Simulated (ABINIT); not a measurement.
# Si (I4_1/amd) in ABINIT: further runs

One crystal, Si, is run at these levels: LDA; tasks: single point, relaxation of cell and atoms.

All numbers are computed with ABINIT 10.8.3 (patched build); they aren't measurements. Logs are shortened: lines on timing, memory, paths and dates and some standing lists are left out, and cuts for length are marked. The log counts tension as positive stress, the text compression.

## Step 1: The structure

The structure is tetragonal, space group I4_1/amd (No. 141). Conventional cell: a = 4.743 Å, b = 4.743 Å, c = 2.659 Å, α = 90.00°, β = 90.00°, γ = 90.00°. Around Si (site symmetry -4m2) lie 6 Si at 2.46 to 2.66 Å.

This isn't the form of Si at room conditions, which is diamond.

## Step 2: Single point, LDA

Input file run.abi:

```
# Pseudopotentials
pp_dirpath "./"
pseudos "Si.upf"

# Structure
acell 3*1.0
rprim
    -4.4812441950     4.4812441950     2.5119475339
     4.4812441950    -4.4812441950     2.5119475339
     4.4812441950     4.4812441950    -2.5119475339
ntypat 1
znucl 14
natom 2
typat 1 1
xred
     0.5000000000     0.5000000000     0.0000000000
     0.2500000000     0.7500000000     0.5000000000

# Plane-wave basis
ecut 380.959407 eV

# k points
kptopt 1
ngkpt 8 8 8
nshiftk 1
shiftk 0.0 0.0 0.0

# Exchange and correlation
ixc 7

# Bands and occupations
nband 8
occopt 3
tsmear 0.05 eV

# SCF cycle
nstep 100
tolvrs 1.0e-10

# Output
iomode 3
prtwf 0
prtden 0
prteig 0
prtebands 0
```

Potentials or basis: PseudoDojo NC SR LDA v0.4.1 standard.

Command:

```bash
mpirun --bind-to none -np 4 abinit run.abi > log 2>&1
```

run.abo:

```text
.Version 10.8.3 of ABINIT
 Symmetries : space group I4_1/a m d (#141); Bravais tI (body-center tetrag.)
================================================================================
 Values of the parameters that define the memory need of the present run
     intxc =       0    ionmov =       0      iscf =       7    lmnmax =       6
     lnmax =       6     mgfft =      24  mpssoang =       3    mqgrid =    3001
     natom =       2  nloc_mem =       1    nspden =       1   nspinor =       1
    nsppol =       1      nsym =      16    n1xccc =    2501    ntypat =       1
    occopt =       3   xclevel =       1
       mpw =         516          nfft =       13824          nkpt =          59
================================================================================
================================================================================

--------------------------------------------------------------------------------
------------- Echo of variables that govern the present computation ------------
--------------------------------------------------------------------------------
 -outvars: echo values of preprocessed input variables --------
            acell      1.0000000000E+00  1.0000000000E+00  1.0000000000E+00 Bohr
              amu      2.80855000E+01
             ecut      1.40000000E+01 Hartree
                       outvar_i_n : Printing only first  50 k-points.
              ixc           7
                       outvar_i_n : Printing only first  50 k-points.
         kptrlatt        8    0    0      0    8    0      0    0    8
          kptrlen      4.01911605E+01
            natom           2
            nband           8
            ngfft          24      24      24
             nkpt          59
            nstep         100
             nsym          16
           ntypat           1
                       prtocc : prtvol=0, do not print more k-points.
           occopt           3
           prtden           0
        prtebands           0
           prteig           0
            prtwf           0
            rprim     -4.4812441950E+00  4.4812441950E+00  2.5119475339E+00
                       4.4812441950E+00 -4.4812441950E+00  2.5119475339E+00
                       4.4812441950E+00  4.4812441950E+00 -2.5119475339E+00
          spgroup         141
           tolvrs      1.00000000E-10
           tsmear      1.83746611E-03 Hartree
            typat      1  1
                       outvars : Printing only first  50 k-points.
           xangst     -5.3067824853E-17  1.5366074069E-16  1.3292653890E+00
                       2.3713723029E+00  0.0000000000E+00  6.6463269451E-01
            xcart     -1.0028365507E-16  2.9037671621E-16  2.5119475339E+00
                       4.4812441950E+00  0.0000000000E+00  1.2559737669E+00
             xred      5.0000000000E-01  5.0000000000E-01  2.1209852985E-17
                       2.5000000000E-01  7.5000000000E-01  5.0000000000E-01
            znucl       14.00000

================================================================================

 chkinp: Checking input parameters for consistency.

================================================================================
== DATASET  1 ==================================================================

--- !DatasetInfo
iteration_state: {dtset: 1, }
dimensions: {natom: 2, nkpt: 59, mband: 8, nsppol: 1, nspinor: 1, nspden: 1, mpw: 516, }
cutoff_energies: {ecut:  14.0, pawecutdg:  -1.0, }
electrons: {nelect:   8.00000000E+00, charge:   0.00000000E+00, occopt:   3.00000000E+00, tsmear:   1.83746611E-03, }
meta: {optdriver: 0, ionmov: 0, optcell: 0, iscf: 7, paral_kgb: 0, }
...

 Exchange-correlation functional for the present dataset will be:
  LDA: Perdew-Wang 92 LSD fit to Ceperley-Alder data - ixc=7
  J.P.Perdew and Y.Wang, PRB 45, 13244 (1992)

 Real(R)+Recip(G) space primitive vectors, cartesian coordinates (Bohr,Bohr^-1):
 R(1)= -4.4812442  4.4812442  2.5119475  G(1)=  0.0000000  0.1115762  0.1990487
 R(2)=  4.4812442 -4.4812442  2.5119475  G(2)=  0.1115762  0.0000000  0.1990487
 R(3)=  4.4812442  4.4812442 -2.5119475  G(3)=  0.1115762  0.1115762  0.0000000
 Unit cell volume ucvol=  2.0177520E+02 bohr^3
 Angles (23,13,12)=  9.78034512E+01  9.78034512E+01  1.36756567E+02 degrees

 getcut: wavevector=  0.0000  0.0000  0.0000  ngfft=  24  24  24
         ecut(hartree)=     14.000   => boxcut(ratio)=   2.09330

--- Pseudopotential description ------------------------------------------------
- pspini: atom type   1  psp file is ./Si.upf
12 -1012 2 -1 1510                            pspcod,pspxc,lmax,lloc,mmax
     nproj     2     2     2

   1.06720633E+02                                ecore*ucvol(ha*bohr**3)
--------------------------------------------------------------------------------

================================================================================

--- !BeginCycle
iteration_state: {dtset: 1, }
solver: {iscf: 7, nstep: 100, nline: 4, wfoptalg: 0, }
tolerances: {tolvrs: 1.00E-10, }
...

     iter   Etot(hartree)      deltaE(h)  residm     vres2
 ETOT  1  -8.5071330335965    -8.507E+00 2.076E-02 3.846E-01
 ETOT  2  -8.5094146111010    -2.282E-03 4.177E-03 7.440E-03
 ETOT  3  -8.5094165034803    -1.892E-06 2.526E-03 5.080E-05
 ETOT  4  -8.5094165220909    -1.861E-08 9.693E-04 3.029E-07
 ETOT  5  -8.5094165221736    -8.266E-11 9.923E-04 1.142E-09
 ETOT  6  -8.5094165221739    -3.091E-13 2.365E-04 1.421E-12

 At SCF step    6       vres2   =  1.42E-12 < tolvrs=  1.00E-10 =>converged.

 Cartesian components of stress tensor (hartree/bohr^3)
  sigma(1 1)=  4.95747370E-05  sigma(3 2)=  0.00000000E+00
  sigma(2 2)=  4.95747370E-05  sigma(3 1)=  0.00000000E+00
  sigma(3 3)=  2.15387786E-06  sigma(2 1)=  0.00000000E+00

--- !ResultsGS
iteration_state: {dtset: 1, }
comment   : Summary of ground state results
lattice_vectors:
- [ -4.4812442,   4.4812442,   2.5119475, ]
- [  4.4812442,  -4.4812442,   2.5119475, ]
- [  4.4812442,   4.4812442,  -2.5119475, ]
lattice_lengths: [   6.81711,    6.81711,    6.81711, ]
lattice_angles: [ 97.803,  97.803, 136.757, ] # degrees, (23, 13, 12)
lattice_volume:   2.0177520E+02
convergence: {deltae: -3.091E-13, res2:  1.421E-12, residm:  2.365E-04, diffor: null, }
etotal    :  -8.50941652E+00
entropy   :   0.00000000E+00
fermie    :   2.92845395E-01
cartesian_stress_tensor: # hartree/bohr^3
- [  4.95747370E-05,   0.00000000E+00,   0.00000000E+00, ]
- [  0.00000000E+00,   4.95747370E-05,   0.00000000E+00, ]
- [  0.00000000E+00,   0.00000000E+00,   2.15387786E-06, ]
pressure_GPa:  -9.9348E-01
xred      :
- [  5.0000E-01,   5.0000E-01,   2.1210E-17, Si]
- [  2.5000E-01,   7.5000E-01,   5.0000E-01, Si]
cartesian_forces: # hartree/bohr
- [ -0.00000000E+00,  -0.00000000E+00,  -0.00000000E+00, ]
- [ -0.00000000E+00,  -0.00000000E+00,  -0.00000000E+00, ]
force_length_stats: {min:   0.00000000E+00, max:   0.00000000E+00, mean:   0.00000000E+00, }
...

 Integrated electronic density in atomic spheres:
 ------------------------------------------------
 Atom  Sphere_radius  Integrated_density
    1        2.00000          1.74942510
    2        2.00000          1.74942510
================================================================================

 ----iterations are completed or convergence reached----

 Mean square residual over all n,k,spin=   14.521E-07; max=  23.648E-05
 reduced coordinates (array xred) for    2 atoms
       0.500000000000      0.500000000000      0.000000000000
       0.250000000000      0.750000000000      0.500000000000
 rms dE/dt=  0.0000E+00; max dE/dt=  0.0000E+00; dE/dt below (all hartree)
    1       0.000000000000      0.000000000000      0.000000000000
    2       0.000000000000      0.000000000000      0.000000000000

 cartesian coordinates (angstrom) at end:
    1     -0.00000000000000     0.00000000000000     1.32926538902208
    2      2.37137230287659     0.00000000000000     0.66463269451104

 cartesian forces (hartree/bohr) at end:
    1     -0.00000000000000    -0.00000000000000    -0.00000000000000
    2     -0.00000000000000    -0.00000000000000    -0.00000000000000
 frms,max,avg= 0.0000000E+00 0.0000000E+00   0.000E+00  0.000E+00  0.000E+00 h/b

 cartesian forces (eV/Angstrom) at end:
    1     -0.00000000000000    -0.00000000000000    -0.00000000000000
    2     -0.00000000000000    -0.00000000000000    -0.00000000000000
 frms,max,avg= 0.0000000E+00 0.0000000E+00   0.000E+00  0.000E+00  0.000E+00 e/A
 length scales=  1.000000000000  1.000000000000  1.000000000000 bohr
              =  0.529177210544  0.529177210544  0.529177210544 angstroms
 Fermi (or HOMO) energy (hartree) =   0.29285   Average Vxc (hartree)=  -0.39902
 Eigenvalues (hartree) for nkpt=  59  k points:
 kpt#   1, nband=  8, wtk=  0.00195, kpt=  0.0000  0.0000  0.0000 (reduced coord)
  -0.21811    0.20220    0.20220    0.22533    0.35053    0.56736    0.62159    0.62306
      occupation numbers for kpt#   1
   2.00000    2.00000    2.00000    2.00000    0.00000    0.00000    0.00000    0.00000
 prteigrs : prtvol=0 or 1, do not print more k-points.

--- !EnergyTerms
iteration_state     : {dtset: 1, }
comment             : Components of total free energy in Hartree
kinetic             :  3.15846498704582E+00
hartree             :  8.90299705589875E-02
xc                  : -3.15149631574065E+00
Ewald energy        : -9.82209177547456E+00
psp_core            :  5.28908586094931E-01
local_psp           : -6.05116279950325E-01
non_local_psp       :  1.29322579738868E+00
internal            : -8.50907503007710E+00
'-kT*entropy'       : -3.41492096794481E-04
total_energy        : -8.50941652217390E+00
total_energy_eV     : -2.31553019712806E+02
band_energy         :  7.18159846033123E-01
...

 Cartesian components of stress tensor (hartree/bohr^3)
  sigma(1 1)=  4.95747370E-05  sigma(3 2)=  0.00000000E+00
  sigma(2 2)=  4.95747370E-05  sigma(3 1)=  0.00000000E+00
  sigma(3 3)=  2.15387786E-06  sigma(2 1)=  0.00000000E+00

-Cartesian components of stress tensor (GPa)         [Pressure= -9.9348E-01 GPa]
- sigma(1 1)=  1.45853912E+00  sigma(3 2)=  0.00000000E+00
- sigma(2 2)=  1.45853912E+00  sigma(3 1)=  0.00000000E+00
- sigma(3 3)=  6.33692743E-02  sigma(2 1)=  0.00000000E+00

== END DATASET(S) ==============================================================
================================================================================

 -outvars: echo values of variables after computation  --------
            acell      1.0000000000E+00  1.0000000000E+00  1.0000000000E+00 Bohr
           etotal     -8.5094165222E+00
            fcart     -0.0000000000E+00 -0.0000000000E+00 -0.0000000000E+00
                      -0.0000000000E+00 -0.0000000000E+00 -0.0000000000E+00
            rprim     -4.4812441950E+00  4.4812441950E+00  2.5119475339E+00
                       4.4812441950E+00 -4.4812441950E+00  2.5119475339E+00
                       4.4812441950E+00  4.4812441950E+00 -2.5119475339E+00
           strten      4.9574736990E-05  4.9574736990E-05  2.1538778552E-06
                       0.0000000000E+00  0.0000000000E+00  0.0000000000E+00
           xangst     -5.3067824853E-17  1.5366074069E-16  1.3292653890E+00
                       2.3713723029E+00  0.0000000000E+00  6.6463269451E-01
             xred      5.0000000000E-01  5.0000000000E-01  2.1209852985E-17
                       2.5000000000E-01  7.5000000000E-01  5.0000000000E-01
 Calculation completed.
```

Wall time 1.6 s (4 MPI ranks of Intel Xeon 6975P-C (Granite Rapids), shared host); peak memory 0.2 GiB.

Results:

```yaml
Free_energy: -231.5530 eV
Pressure: -1.0 GPa
Band_gap_on_the_k_mesh: none (metal or under the smearing width)
Valence_electrons_inside_the_program's_atomic_spheres: Si 1.75 (radii [1.0584] Å)
```

Stress tensor (GPa, compression positive):
```
-1.46  0.00  0.00
 0.00 -1.46  0.00
 0.00  0.00 -0.06
```

## Step 3: Single point, LDA

Edit run.abi of step 2 so:

```diff
@@ -5,7 +5,7 @@
 # Structure
-acell 3*1.0
+acell 3*1.0 Angstrom
 rprim
-    -4.4812441950     4.4812441950     2.5119475339
-     4.4812441950    -4.4812441950     2.5119475339
-     4.4812441950     4.4812441950    -2.5119475339
+    -2.3713723045     2.3713723045     1.3292653899
+     2.3713723045    -2.3713723045     1.3292653899
+     2.3713723045     2.3713723045    -1.3292653899
 ntypat 1
@@ -33,3 +33,3 @@
 occopt 3
-tsmear 0.05 eV
+tsmear 0.00183747
 
@@ -42,4 +42,8 @@
 prtwf 0
-prtden 0
 prteig 0
 prtebands 0
+prtden 1
+prtvha 1
+prtvclmb 1
+prtpot 1
+prtelf 1
```

Potentials or basis: PseudoDojo NC SR LDA v0.4.1 standard.

Command:

```bash
mpirun --bind-to none -np 4 abinit run.abi > log 2>&1
```

run.abo:

```text
.Version 10.8.3 of ABINIT
 Symmetries : space group I4_1/a m d (#141); Bravais tI (body-center tetrag.)
================================================================================
 Values of the parameters that define the memory need of the present run
     intxc =       0    ionmov =       0      iscf =       7    lmnmax =       6
     lnmax =       6     mgfft =      24  mpssoang =       3    mqgrid =    3001
     natom =       2  nloc_mem =       1    nspden =       1   nspinor =       1
    nsppol =       1      nsym =      16    n1xccc =    2501    ntypat =       1
    occopt =       3   xclevel =       1
       mpw =         516          nfft =       13824          nkpt =          59
================================================================================
================================================================================

--------------------------------------------------------------------------------
------------- Echo of variables that govern the present computation ------------
[... 210 lines left out ...]

== END DATASET(S) ==============================================================
================================================================================

 -outvars: echo values of variables after computation  --------
            acell      1.8897261259E+00  1.8897261259E+00  1.8897261259E+00 Bohr
           etotal     -8.5094165229E+00
            fcart     -0.0000000000E+00 -0.0000000000E+00 -0.0000000000E+00
                      -0.0000000000E+00 -0.0000000000E+00 -0.0000000000E+00
            rprim     -2.3713723045E+00  2.3713723045E+00  1.3292653899E+00
                       2.3713723045E+00 -2.3713723045E+00  1.3292653899E+00
                       2.3713723045E+00  2.3713723045E+00 -1.3292653899E+00
           strten      4.9574753501E-05  4.9574753501E-05  2.1538513931E-06
                       0.0000000000E+00  0.0000000000E+00  0.0000000000E+00
           xangst      4.7677175149E-17 -8.8694727313E-18  1.3292653899E+00
                       2.3713723045E+00  1.0336428268E-16  6.6463269495E-01
             xred      5.0000000000E-01  5.0000000000E-01  8.1825410426E-18
                       2.5000000000E-01  7.5000000000E-01  5.0000000000E-01
 Calculation completed.
```

It took 1.4 s on 4 MPI ranks of AMD EPYC 9R45 (Zen 5), shared host; peak memory 0.24 GiB.

Results:

| Quantity | Value |
| --- | --- |
| Free energy | -231.5530 eV |
| Pressure | -1.0 GPa |
| Band gap on the k mesh | none (metal or under the smearing width) |
| Valence electrons inside the program's atomic spheres | Si 1.75 (radii [1.0584] Å) |

## Step 4: Single point, LDA

Input file run.abi:

```
pp_dirpath "./"
pseudos "Si.upf"

acell 3.6074588965 3.6074588965 3.6074588965 Angstrom
rprim
    -0.6573525500     0.6573525500     0.3684769329
     0.6573525500    -0.6573525500     0.3684769329
     0.6573525500     0.6573525500    -0.3684769329
ntypat 1
znucl 14
natom 2
typat 1 1
xred
     0.5000000000     0.5000000000     0.0000000000
     0.2500000000     0.7500000000     0.5000000000

ecut 14.0

kptopt 1
ngkpt 8 8 8
nshiftk 1
shiftk 0.0 0.0 0.0

ixc 7

nband 8
occopt 3
tsmear 0.00183747

nstep 100
tolvrs 1.0e-10

iomode 3
prtwf 0
prtden 0
prteig 0
prtebands 0
```

Potentials or basis: PseudoDojo NC SR LDA v0.4.1 standard.

Command:

```bash
abinit run.abi > log 2>&1
```

run.abo:

```text
.Version 10.8.3 of ABINIT
 Symmetries : space group I4_1/a m d (#141); Bravais tI (body-center tetrag.)
================================================================================
 Values of the parameters that define the memory need of the present run
     intxc =       0    ionmov =       0      iscf =       7    lmnmax =       6
     lnmax =       6     mgfft =      24  mpssoang =       3    mqgrid =    3001
     natom =       2  nloc_mem =       1    nspden =       1   nspinor =       1
    nsppol =       1      nsym =      16    n1xccc =    2501    ntypat =       1
    occopt =       3   xclevel =       1
       mpw =         516          nfft =       13824          nkpt =          59
================================================================================
================================================================================

--------------------------------------------------------------------------------
------------- Echo of variables that govern the present computation ------------
--------------------------------------------------------------------------------
 -outvars: echo values of preprocessed input variables --------
            acell      6.8171093249E+00  6.8171093249E+00  6.8171093249E+00 Bohr
              amu      2.80855000E+01
             ecut      1.40000000E+01 Hartree
                       outvar_i_n : Printing only first  50 k-points.
              ixc           7
                       outvar_i_n : Printing only first  50 k-points.
         kptrlatt        8    0    0      0    8    0      0    0    8
          kptrlen      4.01911606E+01
            natom           2
            nband           8
            ngfft          24      24      24
[... 159 lines left out ...]
xc                  : -3.15149631445407E+00
Ewald energy        : -9.82209176886148E+00
psp_core            :  5.28908585023084E-01
local_psp           : -6.05116284603836E-01
non_local_psp       :  1.29322579767013E+00
internal            : -8.50907502971236E+00
'-kT*entropy'       : -3.41493169673505E-04
total_energy        : -8.50941652288203E+00
total_energy_eV     : -2.31553019732076E+02
band_energy         :  7.18159841675205E-01
...

 Cartesian components of stress tensor (hartree/bohr^3)
  sigma(1 1)=  4.95747541E-05  sigma(3 2)=  0.00000000E+00
  sigma(2 2)=  4.95747541E-05  sigma(3 1)=  0.00000000E+00
  sigma(3 3)=  2.15385059E-06  sigma(2 1)=  0.00000000E+00

-Cartesian components of stress tensor (GPa)         [Pressure= -9.9348E-01 GPa]
- sigma(1 1)=  1.45853962E+00  sigma(3 2)=  0.00000000E+00
- sigma(2 2)=  1.45853962E+00  sigma(3 1)=  0.00000000E+00
- sigma(3 3)=  6.33684722E-02  sigma(2 1)=  0.00000000E+00

== END DATASET(S) ==============================================================
================================================================================

 -outvars: echo values of variables after computation  --------
            acell      6.8171093249E+00  6.8171093249E+00  6.8171093249E+00 Bohr
           etotal     -8.5094165229E+00
            fcart     -0.0000000000E+00 -0.0000000000E+00 -0.0000000000E+00
                      -0.0000000000E+00 -0.0000000000E+00 -0.0000000000E+00
            rprim     -6.5735255000E-01  6.5735255000E-01  3.6847693290E-01
                       6.5735255000E-01 -6.5735255000E-01  3.6847693290E-01
                       6.5735255000E-01  6.5735255000E-01 -3.6847693290E-01
           strten      4.9574754090E-05  4.9574754090E-05  2.1538505908E-06
                       0.0000000000E+00  0.0000000000E+00  0.0000000000E+00
           xangst     -2.1097297636E-17 -2.1097297636E-17  1.3292653897E+00
                       2.3713723046E+00 -2.0672856535E-16  6.6463269487E-01
             xred      5.0000000000E-01  5.0000000000E-01 -8.8966619010E-18
                       2.5000000000E-01  7.5000000000E-01  5.0000000000E-01
 Calculation completed.
```

It took 5.6 s on 1 thread of Arm Neoverse V1, shared host; peak memory 0.06 GiB.

What came out:

```
Free energy                                           : -231.5530 eV
Pressure                                              : -1.0 GPa
Band gap on the k mesh                                : none (metal or under the smearing width)
Valence electrons inside the program's atomic spheres : Si 1.75 (radii [1.0584] Å)
```

(Continued in part 2 of 2.)
